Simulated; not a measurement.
## Where the states of InPd$_{3}$ lie

```
CELL_PARAMETERS angstrom
4.00490 0.00000 0.00000
0.00000 4.00490 0.00000
0.00000 0.00000 4.00490
ATOMIC_POSITIONS crystal
In 0.00000 0.00000 0.00000
Pd 0.50000 0.50000 0.00000
Pd 0.00000 0.50000 0.50000
Pd 0.50000 0.00000 0.50000
```

The cell is the one relaxed in the Materials Project (mp-31337), not relaxed further here; entries there can be hypothetical.

Spin polarisation is left out, and whether a magnetic state lies lower isn't shown here.

No spin–orbit coupling, which matters for the heavy atoms here.

These are results of DFT, PBEsol, all-electron LAPW, scalar-relativistic, not measurements.

Numerical set-up: a Γ-centred 9×9×9 k mesh, Fermi–Dirac smearing of 0.05 eV, basis error target 0.5 meV/atom, no spin polarisation.

States per eV and cell, averaged over 0.6 eV, from -8.8 to 6.0 eV, with energies (bin centres) from the Fermi level; empty bins are left out. The partial columns, the largest 5 alone, are projections on Löwdin-orthogonalised atomic shells (those that the program's projection atoms carry: the occupied ones and, for some elements, an empty d or f shell; other empty shells have no column), summed over atoms of an element. Weights on diffuse s and p shells depend on that basis and aren't pure angular character.

| E (eV) | total | Pd 4d | In 5p | In 5s | Pd 4s | In 4d |
| --- | --- | --- | --- | --- | --- | --- |
| -8.6 | 0.11 | 0.00 | 0.02 | 0.08 | 0.00 | 0.00 |
| -8.0 | 0.35 | 0.02 | 0.10 | 0.21 | 0.01 | 0.00 |
| -7.4 | 0.58 | 0.05 | 0.17 | 0.34 | 0.01 | 0.00 |
| -6.8 | 1.42 | 0.35 | 0.23 | 0.79 | 0.01 | 0.00 |
| -6.2 | 0.88 | 0.34 | 0.07 | 0.45 | 0.00 | 0.00 |
| -5.6 | 0.04 | 0.01 | 0.02 | 0.00 | 0.00 | 0.00 |
| -5.0 | 1.34 | 0.71 | 0.54 | 0.04 | 0.03 | 0.00 |
| -4.4 | 3.33 | 2.24 | 0.95 | 0.04 | 0.04 | 0.01 |
| -3.8 | 8.49 | 7.72 | 0.61 | 0.03 | 0.02 | 0.03 |
| -3.2 | 6.62 | 6.09 | 0.41 | 0.02 | 0.00 | 0.02 |
| -2.6 | 7.38 | 6.76 | 0.48 | 0.02 | 0.00 | 0.01 |
| -2.0 | 5.15 | 4.76 | 0.29 | 0.02 | 0.00 | 0.01 |
| -1.4 | 9.68 | 9.32 | 0.23 | 0.02 | 0.00 | 0.02 |
| -0.8 | 5.92 | 5.33 | 0.25 | 0.15 | 0.00 | 0.01 |
| -0.2 | 4.29 | 3.46 | 0.23 | 0.24 | 0.00 | 0.00 |
| 0.4 | 1.07 | 0.50 | 0.24 | 0.16 | 0.00 | 0.00 |
| 1.0 | 0.54 | 0.19 | 0.21 | 0.03 | 0.00 | 0.00 |
| 1.6 | 1.53 | 0.58 | 0.71 | 0.03 | 0.00 | 0.00 |
| 2.2 | 1.48 | 0.40 | 0.73 | 0.06 | 0.00 | 0.00 |
| 2.8 | 1.13 | 0.23 | 0.54 | 0.06 | 0.00 | 0.00 |
| 3.4 | 1.02 | 0.16 | 0.46 | 0.10 | 0.00 | 0.00 |
| 4.0 | 1.10 | 0.14 | 0.46 | 0.12 | 0.00 | 0.00 |
| 4.6 | 0.79 | 0.09 | 0.34 | 0.09 | 0.00 | 0.00 |
| 5.2 | 0.95 | 0.07 | 0.32 | 0.06 | 0.00 | 0.00 |
| 5.8 | 1.32 | 0.06 | 0.22 | 0.04 | 0.00 | 0.00 |

Problem. Which of the resolved shells contributes most within 0.3 eV of the Fermi level?

Solution. Pd 4d, with 76 % of all states there; In 5p follows with 8 %.

The run behind this (4 atoms in its input) took 70 s on one thread (processor not recorded). The program was a development build.
